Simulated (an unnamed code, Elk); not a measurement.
## ZrS: a sweep of one setting

```xyz
2
Lattice="0.0000 2.6235 2.6235 2.6235 0.0000 2.6235 2.6235 2.6235 0.0000" Properties=species:S:1:pos:R:3 pbc="T T T"
Zr    0.0000    0.0000    0.0000
S     2.6235    2.6235    2.6235
```

Atom numbers follow the list: Zr1, S2.

Structure from Materials Project entry mp-1925 (possibly hypothetical), not relaxed further.

Sphere radii of the base run: Zr 2.47, S 2.09 bohr.

All numbers below come from DFT, PBE, all-electron APW+lo, Dirac cores, scalar-relativistic bands (Elk 11.2.3 with local patches).

Numerical set-up: a Γ-centred 10×10×10 k mesh, Fermi–Dirac smearing of 0.0544 eV, R·Kmax = 8 on the mean sphere radius, lmax = 10, no spin polarisation; Elk's stock basis has no local orbital for empty d or f shells, so empty levels can lie too high; the unnamed code's LAPW agrees with Elk's plain run of this crystal in finding no gap (where the two part, Elk's levels and gaps are left out). One setting is then changed at a time.

| nrmtscf | free energy less the base's (meV/atom) | Zr1 1s below the Fermi level (eV) | charge in the sphere of Zr1 (e) | loops | basis size at Γ |
| --- | --- | --- | --- | --- | --- |
| 2.0 (base) | 0.0 | 17813.04 | 37.688 | 17 | 187 |
| 0.5 | 145 | 17813.17 | 37.582 | 15 | 187 |
| 1.0 | 0.0 | 17813.04 | 37.688 | 17 | 187 |
| 3.0 | 0.0 | 17813.04 | 37.688 | 17 | 187 |

Wall times with 2 atoms in the input: unnamed code, 19 s, on one thread (processor not recorded). The unnamed code was a development build.
